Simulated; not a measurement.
The system is AlIr.

```
Ir Al
1.0
     2.99455    0.00000    0.00000
     0.00000    2.99455    0.00000
     0.00000    0.00000    2.99455
Ir Al
1 1
Cartesian
  1.4973 1.4973 1.4973
  0.0000 0.0000 0.0000
```

The cell comes from a database or a generator and needn't be the stable form of this composition.

Base run:

| Property | Result |
| --- | --- |
| Program | unnamed code |
| Functional | r2SCAN0 |
| Potentials or basis | built-in PAW |
| Cutoff | 500 eV (not typed: the program's choice for these potentials) |
| k mesh | 5 × 5 × 5 |
| Occupations | fermi-dirac, width 0.05 eV |
| Spin | no spin polarisation |

Its results: band gap on the k mesh 2.29 eV, indirect (least direct gap 3.88 eV); pressure -6.9 GPa.

Q: After a change of settings the same cell gave: band gap on the k mesh 1.65 eV, indirect (least direct gap 2.77 eV); pressure -3.6 GPa. Which change was it?
A. functional from r2SCAN0 to r2SCAN50
B. functional from r2SCAN0 to HF; cutoff from 500 eV (not typed: the program's choice for these potentials) to 420 eV (not typed: the program's choice for these potentials)
C. functional from r2SCAN0 to r2SCANh

A: C.

Caveats: odd divisions of the mesh miss points on the zone boundary, where band edges often lie, so the gap on the mesh can be too wide; spin-orbit coupling is left out, which moves the levels of the heavy elements; the PAW data sets come from PBE, with cores solved anew for the run's functional, which leaves a small shift of forces and pressure; the thresholds are loose for stress.

Time and hardware: 6 timed runs behind this (inputs of 2 atoms) needed 10 to 46 s of wall time each (median 22 s), on 2 threads of AMD EPYC 7R13 (Zen 3) or Arm Neoverse V1, plus one NVIDIA H100 GPU for 4 of the runs. For example: r2SCANh single point, 10 s on 2 threads; HF single point, 30 s on one NVIDIA H100 GPU, with 2 threads. The times give a sense of scale, and aren't a controlled comparison. The hosts were shared, and the program was a development build.
